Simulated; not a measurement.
The system is NbRh.

```
Rh Nb
1.0
     4.51000    0.00000    0.00000
     0.00000    2.81300    0.00000
     0.00000    0.00000    4.80800
Rh Nb
2 2
Direct
  0.75000 0.50000 0.32800
  0.25000 0.50000 0.67200
  0.75000 0.00000 0.81800
  0.25000 0.00000 0.18200
```

Base run:

| Quantity | Value |
| --- | --- |
| Program | unnamed code |
| Functional | r2SCAN |
| Potentials or basis | built-in PAW |
| Cutoff | 500 eV (not typed: the program's choice for these potentials) |
| k mesh | 5 × 7 × 5 |
| Occupations | fermi-dirac, width 0.05 eV |
| Spin | no spin polarisation |
| Hubbard terms | Nb d U = 4 eV, Rh d U = 4 eV |

Its results: band gap on the k mesh none (metal or under the smearing width); pressure 10.9 GPa; largest force 0.969 eV/Å.

Question: The run is repeated on the same cell with these changes: hubbard terms from Nb d U = 4 eV, Rh d U = 4 eV to Nb d U = 3 eV, Rh d U = 3 eV. What comes out?

Answer: Band gap on the k mesh none (metal or under the smearing width); pressure 8.8 GPa; largest force 0.824 eV/Å.

Caveats: U without spin polarisation on a metal has little footing; the PAW data sets come from PBE, with cores solved anew for the run's functional, which leaves a small shift of forces and pressure; the U is typed as a test and isn't derived for this compound.

Of two timed runs behind this (r2SCAN+U single point; inputs of 4 atoms), the shorter needed 8.5 s of wall time and the longer 11 s, on 2 threads of Arm Neoverse V2. Launch command: `dft run input.yaml --threads 2 --pin off --max-ram 5632MiB --backend cpu --events-out ev --progress --plain --runs-dir out`. The hosts were shared with other jobs. The program was a development build.
